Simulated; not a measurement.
**ThOs₂: input and output**

input.yaml

```yaml
crystal:
  lattice:
    - [0.0, 3.850734, 3.850734]
    - [3.850734, 0.0, 3.850734]
    - [3.850734, 3.850734, 0.0]
  atoms:
    - { symbol: Os, position: [0.625, 0.625, 0.625] }
    - { symbol: Os, position: [0.125, 0.625, 0.625] }
    - { symbol: Os, position: [0.625, 0.625, 0.125] }
    - { symbol: Os, position: [0.625, 0.125, 0.625] }
    - { symbol: Th, position: [0.0, 0.0, 0.0] }
    - { symbol: Th, position: [0.25, 0.25, 0.25] }
  symmetry: { tolerance: 0.0003 }
kpoints:
  mp_grid: { grid: [8, 8, 8], shift: [0, 0, 0] }
  band_path:
    path:
      - [0.0, 0.0, 0.0]
      - [0.5, 0.0, 0.5]
      - [0.625, 0.25, 0.625]
      - [0.375, 0.375, 0.75]
      - [0.0, 0.0, 0.0]
      - [0.5, 0.5, 0.5]
      - [0.5, 0.25, 0.75]
      - [0.5, 0.0, 0.5]
    npoints: 8
magnetization:
  spin_polarized: false
scf:
  occupations: { method: fermi_dirac }
  lower_state_search: "off"
  max_iter: 200
hamiltonian:
  pseudopotentials: { kind: paw }
  xc: pbe
basis:
  ecutwfc: 420
  fft_grid_basis: typed
output:
  forces: true
  stress: true
  eigenvalues: true
  bader: true
  populations: true
  elf: true
  write_potential: true
  volumetric_format: npy
  dos:
    e_range: [-12, 8]
    de: 0.05
    projected: { site_lists: { Os: [Os], Th: [Th] } }
checkpoint:
  read: saved_state
```

The run starts from an earlier solution of this cell. 

Output (shortened):

```
Free energy (F): -72007.0073 eV
Harris-Foulkes:  -72007.0073 eV  (|F-HF|=1.16e-10)
Internal energy: -72006.8319 eV  (E = F + TS)
E sigma→0 (E₀):  -72006.9196 eV
Entropy (-TS):   -0.1754 eV (-29.231 meV/atom)
Fermi energy:    21.2874 eV
--- Per-component energies (eV) ---
  E_band       = -374.0231
  E_kinetic    = 2706.0522
  E_local      = -5286.8904  (includes V_loc(G=0)·N_el)
  E_nonlocal   = 313.6127
  E_hartree    = 2159.4028
  E_xc         = -1845.9090
  E_vxc        = -1493.2121  (∫ρ·V_xc dr)
  E_paw        = -60145.9178  (= ΣΔE_a)
  E_vpaw       = -932.3897  (= ΣTr[D̂ρ^β])
  E_aug_tail   = -0.0003  (compensation charges beyond the density's cutoff)
  E_ewald      = -9907.1820
  E_smearing   = -0.1754  (= −TS)
--- Stress (GPa, compression-positive) ---
        1.9447       0.0000       0.0000
        0.0000       1.9447       0.0000
        0.0000       0.0000       1.9447
  P = ⅓ Tr σ = 1.9447 GPa (19.447 kbar)
--- Löwdin populations: 6 sites ---
  site symbol       q [e]
     0     Os     15.7063
     1     Os     15.7063
     2     Os     15.7063
     3     Os     15.7063
     4     Th     12.3113
     5     Th     12.3113
  spilling = 0.0063 (of n_electrons = 88.0000)
--- Bader charges: 6 sites ---
  site symbol  charge [e]  shift [e]
     0     Os     -0.7630     0.0000
     1     Os     -0.7630     0.0000
     2     Os     -0.7630     0.0000
     3     Os     -0.7630     0.0000
     4     Th      1.5261     0.0000
     5     Th      1.5261     0.0000
```

Origin: a database entry at a rescaled volume.

Run time: the run behind this (6 atoms in its input) took 51 s of wall time on one thread (processor not recorded). The program was a development build.
